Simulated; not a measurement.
# Varying the input for TaSe2

All trials start from this input:

```yaml
crystal:
  lattice:
    - [3.5098476785, 0.0, 0.0]
    - [-1.7549238393, 3.039617253, 0.0]
    - [0.0, 0.0, 6.59959885]
  atoms:
    - { symbol: Ta, position: [0.0, 0.0, 0.0] }
    - { symbol: Se, position: [0.66666667, 0.33333333, 0.75339273] }
    - { symbol: Se, position: [0.33333333, 0.66666667, 0.24660727] }
basis:
  ecutwfc: 420
kpoints:
  mp_grid: { grid: [6, 6, 2] }
hamiltonian:
  xc: pbe
scf:
  occupations: { method: gaussian, width: 0.1 }
output:
  forces: true
  stress: true
  eigenvalues: true
```

Command:

```bash
dft run input.yaml --threads 1 --pin off --max-ram 1331MiB --backend cpu --events-out ev --progress --plain --runs-dir out
```

The run converges in 6 SCF iterations on 14 irreducible k-points: pressure 1.46 GPa, largest force 0.289 eV/Å, no gap.

The inputs are trials, many of them unsound on purpose. Their numbers show the effect of the settings and aren't properties of the material. Each trial's input is given as a difference from the reference's; energies are extrapolated to zero smearing where there is one, and pressure is positive in compression.

Trial 1:

```diff
 kpoints:
-  mp_grid: { grid: [6, 6, 2] }
+  mp_grid: { grid: [3, 3, 1] }
 scf:
+  n_extra_bands: 1
```

The run converges in 7 SCF iterations on 3 irreducible k-points: energy 28.4 meV per atom above the reference, pressure 1.20 GPa, largest force 0.499 eV/Å, no gap.

Trial 2:

```diff
 hamiltonian:
-  xc: pbe
+  xc: rpbe
 scf:
-  occupations: { method: gaussian, width: 0.1 }
+  occupations: { method: tetrahedron_uncorrected }
```

The run converges in 8 SCF iterations on 14 irreducible k-points: pressure 3.99 GPa, largest force 0.358 eV/Å, no gap. It warns that the printed bands weren't solved further after the SCF. Forces of RPBE on these PAW sets can be off by 10 %.

Trial 3 (origin moved):

```diff
 crystal:
   atoms:
-    - { symbol: Ta, position: [0.0, 0.0, 0.0] }
-    - { symbol: Se, position: [0.66666667, 0.33333333, 0.75339273] }
-    - { symbol: Se, position: [0.33333333, 0.66666667, 0.24660727] }
+    - { symbol: Ta, position: [0.395, 0.319, 0.506] }
+    - { symbol: Se, position: [1.0616666667, 0.6523333333, 1.25939273] }
+    - { symbol: Se, position: [0.7283333333, 0.9856666667, 0.75260727] }
-basis:
-  ecutwfc: 420
+basis: {}
 kpoints:
-  mp_grid: { grid: [6, 6, 2] }
+  mp_grid: { kspacing: 0.63 }
 hamiltonian:
-  xc: pbe
+  xc: lda
 scf:
-  occupations: { method: gaussian, width: 0.1 }
+  occupations: { method: fixed }
+  max_iter: 68
+magnetization:
+  spin_polarized: true
+  initial_magnetization: 5.0
+  spin_locking: { lock_magnetization: hard }
```

The run converges in 9 SCF iterations on 8 irreducible k-points: pressure 9.73 GPa, largest force 0.949 eV/Å, no gap, cell moment 5.00 μB. It warns that bands overlap at the filling; that the bands looked metallic on the way; that the SCF threshold is loose for the stress.

Trial 4:

```diff
 scf:
-  occupations: { method: gaussian, width: 0.1 }
+  occupations: { method: tetrahedron }
```

The run converges in 8 SCF iterations on 14 irreducible k-points: energy 11.3 meV per atom below the reference, pressure 1.31 GPa, largest force 0.307 eV/Å, no gap. It warns that the printed bands weren't solved further after the SCF; that forces and stress under tetrahedra may miss the energy's slope.

Trial 5:

```diff
 scf:
-  occupations: { method: gaussian, width: 0.1 }
+  occupations: { method: methfessel_paxton, width: "0.02 Ry" }
```

The run converges in 5 SCF iterations on 14 irreducible k-points: energy 1.88 meV per atom below the reference, pressure 1.41 GPa, largest force 0.285 eV/Å, no gap.

Trial 6 (volume scaled):

```diff
 crystal:
   lattice:
-    - [3.5098476785, 0.0, 0.0]
-    - [-1.7549238393, 3.039617253, 0.0]
-    - [0.0, 0.0, 6.59959885]
+    - [3.4148750116, 0.0, 0.0]
+    - [-1.7074375058, 2.9573685108, 0.0]
+    - [0.0, 0.0, 6.4210208715]
 basis:
-  ecutwfc: 420
+  ecutwfc: 360
 kpoints:
-  mp_grid: { grid: [6, 6, 2] }
+  mp_grid: { grid: [2, 5, 3] }
 hamiltonian:
+  dispersion: d3bj
+  pseudopotentials: { kind: nc }
```

The run converges in 13 SCF iterations on 16 irreducible k-points: pressure -26.37 GPa (unreliable at so low a cutoff), largest force 3.060 eV/Å (unreliable too), no gap, on another set of potentials (valence electrons Ta 27, Se 16; in the reference Ta 13, Se 16). It warns that the cutoff lies under the recommended one, 1170 eV for these potentials; that the mesh lowers the symmetry.

Trial 7:

```diff
 basis:
-  ecutwfc: 420
+  ecutwfc: 160
 kpoints:
-  mp_grid: { grid: [6, 6, 2] }
+  mp_grid: { kspacing: 0.74 }
 scf:
+  eigensolver: { real_solve: false }
+  convergence: { dr2_threshold: "1e-2 eV" }
+  max_iter: 95
```

The run converges in 6 SCF iterations on 6 irreducible k-points: energy 9.01 eV per atom above the reference, pressure -1.31 GPa (unreliable at so low a cutoff), largest force 0.024 eV/Å (unreliable too), no gap. It warns that the cutoff lies under the recommended one, 420 eV for these potentials; that the SCF threshold is loose for the forces; that the SCF threshold is loose for the stress.

Trial 8:

```diff
 basis:
-  ecutwfc: 420
+  ecutwfc: 60
 kpoints:
-  mp_grid: { grid: [6, 6, 2] }
+  mp_grid: { grid: [3, 3, 1] }
 hamiltonian:
-  xc: pbe
+  xc: pbesol
+  dispersion: none
 scf:
-  occupations: { method: gaussian, width: 0.1 }
+  occupations: { method: tetrahedron_uncorrected }
+  max_iter: 91
 output:
+  dos: { method: smearing }
```

The run converges in 11 SCF iterations on 3 irreducible k-points: pressure -117 GPa (unreliable at so low a cutoff), largest force 45.977 eV/Å (unreliable too), no gap. It warns that the printed bands weren't solved further after the SCF; that the cutoff lies under the recommended one, 420 eV for these potentials.

Wall-clock times with 3 atoms in the input: PBEsol single point, 2.5 s; PBE single point (5 runs), 4 to 11 s each; RPBE single point, 6.3 s; PBE+D3(BJ) single point, 6.6 s; LDA single point, 11 s. They ran on one thread (processor not recorded). Each time covers all that its run computed. The program was a development build.
